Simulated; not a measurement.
The system is MnSe.

```
CELL_PARAMETERS angstrom
0.00000 2.73429 2.73429
2.73429 0.00000 2.73429
2.73429 2.73429 0.00000
ATOMIC_POSITIONS crystal
Se 0.50000 0.50000 0.50000
Mn 0.00000 0.00000 0.00000
```

The cell is a database's computed one.

```yaml
Program: an electronic-structure code
Task: relaxation of cell and atoms
Functional: BLYP
Potentials_or_basis: all-electron LAPW, scalar-relativistic
Basis_error_allowed: 0.001 eV/atom
k_mesh: 8 × 8 × 8
Occupations: fermi-dirac, width 0.05 eV
Spin: collinear spin, ferromagnetic start
Starting_moments: "[0.0, 4.0] μB"
```

At the start: volume 20.44 Å³/atom.

**Question.** Where does the relaxation end?

**Answer.** Over 4 steps the energy falls by 2.5 meV/atom and the volume is 21.00 Å³/atom (+2.7 %); space group Fm-3m (No. 225, to 0.05 Å); moment 4.70 μB per cell.

Step by step:
| step | energy change (eV) | largest force (eV/Å) | volume (Å³) |
| --- | --- | --- | --- |
| 1 | 0.0000 | 0.0000 | 40.89 |
| 2 | -0.0050 | 0.0000 | 42.14 |
| 3 | -0.0051 | 0.0000 | 42.00 |
| 4 | -0.0051 | 0.0000 | 42.00 |

Final structure:
```
Se Mn
1.0
     0.00000    2.75893    2.75893
     2.75893    0.00000    2.75893
     2.75893    2.75893    0.00000
Se Mn
1 1
Direct
  0.50000 0.50000 0.50000
  0.00000 0.00000 0.00000
```

Caveat: a cell with one magnetic atom can't hold antiferromagnetic order, which such compounds often take.

Run time: the BLYP cell relaxation behind this (2 atoms in its input) took 34 s of wall time on 2 threads of Arm Neoverse V2, with a peak memory of 0.4 GiB. The command was `dft run input.yaml --threads 2 --pin off --max-ram 6144MiB --backend cpu --events-out ev --progress --plain --runs-dir out`. The host was shared, so the time is rough. The program was a development build.
